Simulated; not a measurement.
Density of states of SnPd3 (Pm-3m, a = 4.039 Å, b = 4.039 Å, c = 4.039 Å, α = 90.00°, β = 90.00°, γ = 90.00°), in states per eV and primitive cell, averaged over bins of 0.4 eV. Computed with an electronic-structure code, DFT PBE, scalar-relativistic, plane waves, PAW.

Plane waves to 420 eV, a k mesh through Γ of 10×10×10 on the computed 4-atom cell and Gaussian smearing (0.10 eV); no spin polarisation.

The cell is relaxed at this level. The states (both spins) are summed by tetrahedra on a 15×15×15 mesh at the self-consistent density. Energies are bin centres; the table starts no lower than −8 eV and ends at 6 eV, or lower where the solved bands end.

It is a metal at this level.

```
E − E_F (eV) total Pd 4d Sn 5p Sn 5s Pd 4s
       -7.85   1.48   0.46   0.06   0.95   0.00
       -7.45   0.00   0.00   0.00   0.00   0.00
       -7.05   0.00   0.00   0.00   0.00   0.00
       -6.65   0.00   0.00   0.00   0.00   0.00
       -6.25   0.00   0.00   0.00   0.00   0.00
       -5.85   0.32   0.08   0.21   0.00   0.01
       -5.45   0.94   0.31   0.55   0.02   0.03
       -5.05   2.69   1.30   1.21   0.04   0.06
       -4.65   3.19   1.94   1.11   0.01   0.04
       -4.25   5.13   4.24   0.77   0.02   0.02
       -3.85   8.13   7.30   0.67   0.02   0.01
       -3.45   6.83   6.37   0.35   0.01   0.01
       -3.05   6.55   6.00   0.41   0.01   0.00
       -2.65   7.66   7.07   0.44   0.01   0.00
       -2.25   4.74   4.32   0.31   0.02   0.00
       -1.85   8.70   8.39   0.19   0.01   0.00
       -1.45   9.33   8.94   0.23   0.04   0.00
       -1.05   7.59   6.74   0.24   0.25   0.00
       -0.65   4.31   3.39   0.31   0.21   0.00
       -0.25   3.92   3.25   0.29   0.14   0.00
        0.15   0.25   0.18   0.06   0.00   0.00
        0.55   0.86   0.38   0.28   0.01   0.00
        0.95   2.45   1.15   1.02   0.05   0.00
        1.35   1.74   0.62   0.77   0.08   0.00
        1.75   1.46   0.41   0.67   0.08   0.00
        2.15   1.30   0.30   0.59   0.09   0.00
        2.55   1.20   0.23   0.54   0.08   0.00
        2.95   1.06   0.18   0.47   0.06   0.00
        3.35   0.97   0.14   0.40   0.04   0.00
        3.75   0.81   0.10   0.32   0.03   0.00
        4.15   0.77   0.07   0.25   0.02   0.00
        4.55   1.07   0.06   0.18   0.03   0.00
        4.95   1.33   0.05   0.09   0.02   0.00
        5.35   1.16   0.04   0.06   0.01   0.00
        5.75   1.48   0.04   0.06   0.01   0.00
```

The columns after the total are the Löwdin projections on the occupied valence shells of the potentials. The rest of the total lies in shells that are empty in the free atom, which aren't projected, and between the atoms.

Cost: 1 run of about 0.59 core-minutes, on Arm Neoverse V2 (shared hosts).